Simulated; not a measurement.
**Pressure against volume: YbPb**

```
Yb Pb
1.0
     3.59564    0.00000    0.00000
     0.00000    3.59564    0.00000
     0.00000    0.00000    4.44300
Yb Pb
1 1
Direct
  0.50000 0.50000 0.50000
  0.00000 0.00000 0.00000
```

The cell is COD entry 1537924, as deposited and not checked against the literature; nothing was relaxed.

Where the f shell is localised, expect the real compound to differ from this run without U.

No spin–orbit coupling, which matters for the heavy atoms here.

Levels of theory: DFT, PBE, all-electron LAPW, scalar-relativistic; DFT, PBE, PAW with the program's default frozen-core files, scalar-relativistic.

For LAPW: a Γ-centred 9×9×8 k mesh, Fermi–Dirac smearing of 0.05 eV, basis error target 0.25 meV/atom, no spin polarisation. PAW takes a cutoff of 420 eV at this cell. The runs share mesh, smearing and spin set-up. Plane-wave (PAW) pressures include the program's estimate of the Pulay term.

The cell above is scaled evenly, with fractional coordinates and shape held.

(1) Estimate the equilibrium volume and bulk modulus that full-potential LAPW gives for this fixed shape.

Results:

(1) V0 = 29.34 Å³/atom, B0 = 39 GPa, B0′ = 4.5, from a third-order Birch–Murnaghan fit to these pressures:
```json
{"V/V(cell)": "0.9600", "V (Å³/atom)": "27.572", "P, LAPW (GPa)": "2.79", "P, PAW (GPa)": "2.78"}
{"V/V(cell)": "0.9800", "V (Å³/atom)": "28.146", "P, LAPW (GPa)": "1.78", "P, PAW (GPa)": "1.77"}
{"V/V(cell)": "1.0000", "V (Å³/atom)": "28.721", "P, LAPW (GPa)": "0.87", "P, PAW (GPa)": "0.86"}
{"V/V(cell)": "1.0200", "V (Å³/atom)": "29.295", "P, LAPW (GPa)": "0.06", "P, PAW (GPa)": "0.05"}
{"V/V(cell)": "1.0400", "V (Å³/atom)": "29.870", "P, LAPW (GPa)": "-0.67", "P, PAW (GPa)": "-0.68"}
```

Cost: 10 timed runs behind this (inputs of 2 atoms) needed 6.2 to 61 s of wall time each (median 34 s), on one thread (processor not recorded). The program was a development build.
